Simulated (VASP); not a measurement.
Crystal: SrMn2P2.

```xyz
5
Lattice="3.8517 0.0000 0.0000 -1.9259 3.3357 0.0000 0.0000 0.0000 7.1257" Properties=species:S:1:pos:R:3 pbc="T T T"
Sr    0.0000    0.0000    0.0000
Mn    0.0000    2.2238    4.3626
Mn    1.9259    1.1119    2.7632
P     0.0000    2.2238    2.0954
P     1.9259    1.1119    5.0304
```

The cell is a database's computed one.

* Program: VASP 6.6.1
* Task: relaxation of cell and atoms
* Functional: LDA
* Potentials or basis: VASP PAW LDA potentials, release 64 (Sr_sv, Mn_pv, P)
* Cutoff: 600 eV
* k mesh: 6 × 6 × 3
* Occupations: fermi-dirac, width 0.05 eV
* Spin: collinear spin, ferromagnetic start
* Starting moments: [0.0, 4.0, 4.0, 0.0, 0.0] μB

At the start: pressure -8.9 GPa; volume 18.31 Å³/atom.

Problem. How do energy, volume and symmetry change on relaxing?

Solution. Over 12 steps the energy falls by 54.2 meV/atom and the volume is 16.71 Å³/atom (-8.8 %); space group P-3m1 (No. 164, to 0.05 Å); moment 2.38 μB per cell.

Step by step:
```tsv
step	energy change (eV)	largest force (eV/Å)	pressure (GPa)	volume (Å³)
1	0.0000	0.7084	-8.92	91.55
2	-0.1351	0.7669	8.31	78.69
3	-0.2583	0.2678	0.03	83.56
4	-0.2583	0.2527	-0.19	83.72
5	-0.2681	0.1568	-0.02	83.35
6	-0.2681	0.1578	-0.03	83.34
7	-0.2697	0.0717	0.28	83.26
8	-0.2701	0.0378	0.43	83.21
9	-0.2705	0.0179	-0.23	83.71
10	-0.2706	0.0261	-0.04	83.54
11	-0.2707	0.0186	-0.02	83.54
12	-0.2708	0.0071	0.00	83.53
```

Final structure:
```
Sr Mn P
1.0
     3.71933    0.00000    0.00000
    -1.85967    3.22104    0.00000
     0.00000    0.00000    6.97229
Sr Mn P
1 2 2
Direct
  0.00000 0.00000 0.00000
  0.33333 0.66667 0.61344
  0.66667 0.33333 0.38656
  0.33333 0.66667 0.29994
  0.66667 0.33333 0.70006
```

Caveat: the moment fell far below its start of 4 μB, so a state of higher moment may lie lower in energy; only a ferromagnetic start was run, and an antiferromagnetic order may lie lower in energy.

Timing: the LDA cell relaxation behind this (5 atoms in its input) took 16 min of wall time on one MPI rank of Intel Xeon Platinum 8259CL (Skylake/Cascade Lake). Command: `mpirun -np 1 vasp_std > vasp.out`. The host was shared, so the time is rough.
